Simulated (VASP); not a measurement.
Set up this calculation in VASP 6.6.1, as the native input.

```yaml
Task: relaxation of cell and atoms
Functional: RPBE
Dispersion: D4
Potentials_or_basis: VASP PAW PBE potentials, release 64 (Mg, O)
Cutoff: 600 eV
k_mesh: 6 × 6 × 6
Occupations: fermi-dirac, width 0.05 eV
Spin: no spin polarisation
Further_INCAR_settings: ALGO = Fast; EDIFF = 1e-06; IBRION = 2; EDIFFG = -0.01; NSW = 60; ISIF = 3
```

The structure of MgO2 lies in POSCAR:

```
MgO2
1.0
    4.8286124700      0.0000000000      0.0000000000
    0.0000000000      4.8286124700      0.0000000000
    0.0000000000      0.0000000000      4.8286124700
Mg O
4 8
Direct
    0.0000000000      0.0000000000      0.0000000000
    0.5000000000      0.0000000000      0.5000000000
    0.5000000000      0.5000000000      0.0000000000
    0.0000000000      0.5000000000      0.5000000000
    0.5894244400      0.9105755600      0.0894244400
    0.9105755600      0.0894244400      0.5894244400
    0.0894244400      0.5894244400      0.9105755600
    0.4105755600      0.4105755600      0.4105755600
    0.5894244400      0.5894244400      0.5894244400
    0.9105755600      0.4105755600      0.0894244400
    0.0894244400      0.9105755600      0.4105755600
    0.4105755600      0.0894244400      0.9105755600
```

The cell is a database's computed one.

One way to write it, as run:

INCAR

```
ALGO = Fast
EDIFF = 1E-6
EDIFFG = -0.01
ENCUT = 600
GGA = RP
IBRION = 2
ISIF = 3
ISMEAR = -1
IVDW = 13
LASPH = T
LCHARG = F
LREAL = F
LWAVE = F
NELM = 60
NSW = 60
PREC = Accurate
SIGMA = 0.05
```

KPOINTS

```
k-points
0
Gamma
  6 6 6
```

Potentials or basis: VASP PAW PBE potentials, release 64 (Mg, O).

The run is started by

```bash
$ cat potpaw_PBE.64/Mg/POTCAR potpaw_PBE.64/O/POTCAR > POTCAR
$ mpirun -np 1 vasp_std > vasp.out
```

It gave:

```
Relaxed volume                         : 9.62 Å³/atom
Relaxed cell                           : a = 4.869 Å, b = 4.869 Å, c = 4.869 Å, α = 90.00°, β = 90.00°, γ = 90.00°
Space group after relaxing (to 0.05 Å) : Pa-3 (No. 205)
Energy gained by relaxing              : 2.9 meV/atom
Ionic steps                            : 5
Pressure after relaxing                : 0.0 GPa
Largest force after relaxing           : 0.006 eV/Å
Band gap on the k mesh                 : 3.88 eV, indirect (least direct gap 3.99 eV)
Dispersion energy per atom             : -0.313 eV
```

Caveat: the PAW data sets were made with another functional, which shifts forces and pressure a little.

Run time: 5.8 min on 1 thread of Intel(R) Xeon(R) Platinum 8375C CPU @ 2.90GHz (Ice Lake) (shared host), peak memory 0.29 GiB.
